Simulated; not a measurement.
**How far is PAW off for Ba?**

```
Ba
1.0
     0.00000    3.23267    3.23267
     3.23267    0.00000    3.23267
     3.23267    3.23267    0.00000
Ba
1
Direct
  0.00000 0.00000 0.00000
```

The cell is the one relaxed in the Materials Project (mp-10679), not relaxed further here; entries there can be hypothetical.

No spin–orbit coupling, which matters for the heavy atoms here.

Methods: DFT, r2SCAN, PAW with the program's default frozen-core files, scalar-relativistic; DFT, r2SCAN, all-electron PAW with datasets made for the crystal, scalar-relativistic; DFT, r2SCAN, all-electron LAPW, scalar-relativistic.

For PAW: a Γ-centred 9×9×9 k mesh, Fermi–Dirac smearing of 0.05 eV, cutoff 500 eV, no spin polarisation; the PAW files were made with PBE, and the program remakes their frozen cores for this functional. The crystal-made all-electron datasets (AE datasets) take a cutoff of 220 eV at this cell. LAPW targets a basis error of 0.25 meV/atom. The runs share mesh, smearing and spin set-up. Plane-wave (PAW) pressures include the program's estimate of the Pulay term.

Stress and pressure are positive in compression.

Levels count from the Fermi level.

```
                      quantity     PAW  AE datasets    LAPW
                pressure (GPa)   -0.09        -0.09   -0.09
highest filled level at Γ (eV)  -2.952       -2.952  -2.952
  lowest empty level at Γ (eV)   1.887        1.886   1.886
highest filled level at U (eV)  -0.326       -0.326  -0.326
  lowest empty level at U (eV)   0.119        0.118   0.118
highest filled level at X (eV)  -0.117       -0.118  -0.118
  lowest empty level at X (eV)   1.745        1.746   1.745
```

PAW's pressure differs from the LAPW value by about 0.01 GPa or less.

Timing: 3 timed runs behind this needed 9.1 to 12 s of wall time each, on one thread (processor not recorded). Launch command: `dft run input.yaml --threads 1 --pin off --max-ram 2048MiB --backend cpu --events-out ev --progress --plain --runs-dir out`. The program was a development build.
